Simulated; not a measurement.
# Te₃As₂: start and end of a relaxation

A trial structure of Te₃As₂ was built thus: random cell by space group and Wyckoff sites (P4/mmm, No. 123). Lengths were set from tabulated atomic sizes, so they are only a guess.

POSCAR.start

```
Te As
1.0
     4.72916    0.00000    0.00000
     0.00000    4.72916    0.00000
     0.00000    0.00000    8.05409
Te As
3 2
Cartesian
  0.0000 0.0000 0.0000
  2.3646 2.3646 6.0675
  2.3646 2.3646 1.9866
  0.0000 0.0000 4.0270
  2.3646 2.3646 4.0270
```

These are results of an electronic-structure code, DFT PBE, scalar-relativistic, plane waves, PAW, not measurements. Cutoff 420 eV, Gaussian smearing, Γ-centred meshes. Cell and atoms relax first on a coarse mesh and then on a finer one. In between, the cell is made exact in the group found at 0.06 Å. In metals the finer mesh still leaves noise of several meV/atom or more. The steps can't lower the symmetry of their start. No spin polarisation.

POSCAR.end

```
Te As
1.0
     3.85134    0.00000    0.00000
     0.00000    3.85134    0.00000
     0.00000    0.00000    9.24111
Te As
3 2
Direct
  0.00000 0.00000 0.00000
  0.50000 0.50000 0.80814
  0.50000 0.50000 0.19186
  0.00000 0.00000 0.50000
  0.50000 0.50000 0.50000
```

The symmetry stays P4/mmm (No. 123). The volume per atom shrinks by 23.9 %, from 36.0 to 27.4 Å³. The shortest distance goes from 2.04 Å (Te–As) to 2.72 Å (As–As). The ratio c/a of the conventional cell changes by a factor of 1.41. The energy falls by about 1.4 eV/atom (the start's value is from the coarse mesh).

```yaml
Volume_per_atom: 27.41 Å³
Density: 6.45 g/cm³
Formation_energy: +0.37 eV/atom
Gap_on_the_10×10×6_mesh_of_the_5-atom_cell: 0 eV (a metal)
```

The zero of energy is the elements' standard structures at the same level; no fitted shifts are applied. A positive value: parting into the elements would lower its energy.

The last run used Gaussian smearing of 0.10 eV. These runs have no spin–orbit coupling, which can matter for Te. The reference forms of As and Te are held partly by dispersion forces, which this level lacks. Symmetry constrained the relaxation, so the result can be a saddle point. In all, the 3 runs took 12 min on 1 thread of Intel(R) Xeon(R) Processor @ 2.50GHz (Skylake/Cascade Lake), with other jobs on the host. Another cell of Te3As2 relaxed alike, in C2/m (a cell as deposited in COD), lies 0.39 eV/atom lower, so this cell isn't the stable form at this level.
